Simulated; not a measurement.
**TiPbO3: how the free axis answers a strain**

TiPbO3, Pm-3m, a = 3.967 Å. The structure is a Materials Project entry; whether it is the stable form wasn't checked. The program: PBE, PAW, 420 eV, Γ-centred 8×8×8 mesh on 5 atoms, Gaussian smearing 0.02 eV; no spin polarisation. Series: uniaxial strain along c, with a, b and atoms relaxed; x is the strain in per cent. y is the change of a in per cent of 3.967 Å.

```tsv
x (%)	y (%)
-4.5	?
-3.0	0.94
-1.5	0.45
0.0	0.00
1.5	-0.43
3.0	-0.83
4.5	-1.21
```

**Question.** Fit y = c1 x + c2 x² to the other rows, say what c1 measures, and predict the missing y.

**Answer.** Least squares on the rows shown. y = −0.2949 x + 0.005855 x². So −c1 = 0.295 is Poisson's ratio for this pair of axes. At x = -4.5 the fit asked for gives 1.45 %. The run gave 1.44 %, so the fit is 0.01 % too high, a small miss on the scale of the series.

Spin–orbit coupling is left out, which can shift energies with elements as heavy as these.

Symmetry holds off the tilts and polar distortions that many cubic perovskites undergo.

Cost: 14 of the runs behind this (inputs of 5 atoms) needed 1.7 to 24 s of wall time each (median 6.8 s), on one thread of Intel Xeon 6975P-C (Granite Rapids). The hosts were shared, so the times are rough. The program was a development build.
